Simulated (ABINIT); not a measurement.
Moving the functional in MgBr2

It takes space group P-3m1 (No. 164, trigonal). Conventional cell: a = 3.810 Å, b = 3.810 Å, c = 6.260 Å, α = 90.00°, β = 90.00°, γ = 120.00°. Br (site symmetry 3m) is surrounded by 3 Mg at 2.70 Å. Around Mg (site symmetry -3m) lie 6 Br at 2.70 Å.

Kept alike: task band structure; k mesh 8 × 8 × 5; occupations fermi-dirac, width 0.05 eV; no spin polarisation. Program: ABINIT, potentials by row: JTH PAW LDA v2.0 (LDA); PseudoDojo NC SR PBEsol v0.4.1 standard (PBEsol). Cutoffs run from 517 to 1143 eV. The mesh is that of the run's cell of 3 atoms. No spin-orbit coupling.

```csv
functional,band gap (eV),pressure (GPa)
LDA,3.933,-2.73
PBEsol,4.116,-0.93
```

Pressure is positive in compression; the values hold the error of the finite cutoff, so their zero can differ a little from the energy's minimum. Spin-orbit coupling, left out here, moves the band edges of heavy atoms and can close or invert small gaps. Runs of this series that gave no sound value for these columns are left out. Gaps are the smaller of the mesh's and the band path's.

Task: What does the functional change here?

Result: The band gap runs from 3.933 (LDA) to 4.116 eV (PBEsol). The pressure runs from -2.73 (LDA) to -0.93 GPa (PBEsol).

Wall time of the runs with 3 atoms in the input: LDA band structure, 13 s; PBEsol band structure, 47 s. They ran on 4 MPI ranks of Intel Xeon 6975P-C (Granite Rapids). Launch command: `mpirun --bind-to none -np 4 abinit run.abi > log 2>&1`. The times give a sense of scale, and aren't a controlled comparison. The hosts were shared, so the times are rough.
